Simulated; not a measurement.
SnAu: how the plane-wave cutoff moves the results

These are results of DFT PBEsol, scalar-relativistic, plane waves, PAW, not measurements.

```xyz
4
Lattice="4.2963 -0.0108 0.0121 -2.1575 3.6995 0.0052 0.0155 0.0166 5.5390" Properties=species:S:1:pos:R:3 pbc="T T T"
Sn    0.1436    2.4910    1.3179
Sn    2.1178    1.1344    4.1206
Au   -0.0269    0.0709    0.1176
Au   -0.0969   -0.0194    2.8963
```

The Γ-centred k-mesh is 8×8×6, the occupation rule is Gaussian smearing, 0.1 eV and the spin treatment is unpolarised. The valence charge of the PAW sets is Sn 14, Au 19.

The atoms stay fixed while the plane-wave cutoff is varied. ΔE is the energy extrapolated to zero smearing, less that of the reference run (600 eV). The cell was strained and its atoms displaced at random, so that forces don't vanish. Spin–orbit coupling is left out. Pressure is positive in compression and holds a correction for the finite cutoff (Pulay stress).

Times are rough; the reference took 110 s on 1 thread of Arm Neoverse V2, on a shared host, peak memory 0.94 GiB.

**Question.** Tried: 200, 250, 300, 350, 420, 600 eV. From which plane-wave cutoff on does the energy per atom stay within 100, 10 and 1 meV of the reference?

**Answer.** 300 for 100 meV, 350 for 10 meV, none but the reference for 1 meV. The reference itself isn't shown to be converged. At 350 eV, where the energy is within 10 meV, force components already agree to within 0.009 eV/Å, where the largest force is 1.373 eV/Å.

```csv
cutoff (eV),ΔE (meV/atom),P (GPa),largest change of a force component (eV/Å),plane waves at Γ,wall time (s)
200,7337,1.94,0.412,557,30
250,943,5.86,0.084,767,35
300,81.3,4.79,0.039,1013,46
350,6.60,4.41,0.009,1323,51
420,1.52,4.35,0.002,1721,63
600,0.00,4.33,0.000,2925,110
```